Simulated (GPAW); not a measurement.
Runs of GPAW 26.7.0 on Sb. The structure is tetragonal, space group I4/mmm (No. 139). Conventional cell: a = 3.153 Å, b = 3.153 Å, c = 5.424 Å, α = 90.00°, β = 90.00°, γ = 90.00°. Sb (site symmetry 4/mmm) has 12 Sb at 3.15 to 3.51 Å as nearest neighbours. This isn't the form of Sb at room conditions, which is rhombohedral.

| task | level | potentials or basis | cell | k mesh | cutoff (eV) | smearing | maxiter | convergence | exx fraction | symmetry | optimizer | mesh quality | gap on the mesh (eV) | pressure (GPa) | relaxed volume (Å³/atom) |
| --- | --- | --- | --- | --- | --- | --- | --- | --- | --- | --- | --- | --- | --- | --- | --- |
| single point | r2SCAN | GPAW PAW data sets (gpaw-data 1.2.1), pw | as given | 10 × 10 × 10 | 450 | fermi-dirac 0.05 eV | 120 | default | - | - | - | not flagged | none | -0.7 | - |
| single point | PBEsol | PAW data sets generated in the run's folder for this functional, pw | as given | 12 × 12 × 12 | 600 | gaussian 0.05 eV | 150 | - | - | - | - | not flagged | none | (b) | - |
| hybrid scf | r2SCAN50+D4 | GPAW PAW data sets (gpaw-data 1.2.1), pw | as given | 3 × 3 × 3 | 450 | fermi-dirac 0.05 eV | 40 | - | 0.5 | point_group=False | - | coarse | none | - | - |
| relaxation of cell and atoms | PBEsol+D3 | PAW data sets generated in the run's folder for this functional, pw | relaxed | 9 × 9 × 9 | 600 | fermi-dirac 0.05 eV | 150 | density=1e-05 forces=0.0001 | - | - | BFGS | not flagged | none | 0.0 | 25.87 |
| single point | LDA | the program's PAW data sets (release 1.2.1) made for this functional, pw | as given | 10 × 10 × 10 | 450 | fermi-dirac 0.05 eV | 120 | default | - | - | - | not flagged | none | -4.5 | - |
| relaxation of cell and atoms | PBEsol | PAW data sets generated in the run's folder for this functional, pw | relaxed | 9 × 9 × 9 | 600 | fermi-dirac 0.05 eV | 150 | density=1e-05 forces=0.0001 | - | - | BFGS | not flagged | none | 0.0 | 26.42 |
| single point | LDA | the program's PAW data sets (release 1.2.1) made for this functional, pw | as given | 12 × 12 × 12 | 600 | gaussian 0.02 eV | 150 | - | - | - | - | not flagged | none | -2.7 | - |
| relaxation of cell and atoms | PBEsol+D4 | PAW data sets generated in the run's folder for this functional, pw | relaxed | 9 × 9 × 9 | 600 | fermi-dirac 0.05 eV | 150 | density=1e-05 forces=0.0001 | - | - | BFGS | not flagged | none | 0.0 | (a) |

Alike in all rows: no spin polarisation.

Problem. Estimate the missing entries.

Solution. (a) 25.62; (b) -1.6.

Caveats: some runs use coarse meshes; pairwise dispersion overbinds metals, which lowers pressure and volume (some runs); the real-space grid changes only in steps as the cell moves (some runs); the cutoff is short for stress and forces, so pressures can be off by a GPa or more (some runs); the PAW data sets were made with another functional, which shifts forces and pressure a little (some runs); exact exchange converges slowly with the k mesh, and this mesh is small (some runs); the scaled meta-GGA exchange is a class typed in the script (some runs).

A k mesh can miss the band edges, and the runs leave out spin-orbit coupling on Sb.

A gap of «none» marks a metal or a gap under the smearing width.

Not every run made on this cell is shown here.

Timing: 8 timed runs behind this took 14 s to 20 min of wall time each (median 44 s), on one thread of Arm Neoverse V1 or Arm Neoverse V2. Of these: LDA single point (2 runs), 14 to 28 s each; PBEsol single point, 32 s; PBEsol+D3 cell relaxation, 42 s; PBEsol+D4 cell relaxation, 46 s; PBEsol cell relaxation, 50 s; r2SCAN single point, 92 s. This isn't a like-for-like benchmark. The hosts were shared, so the times are rough.
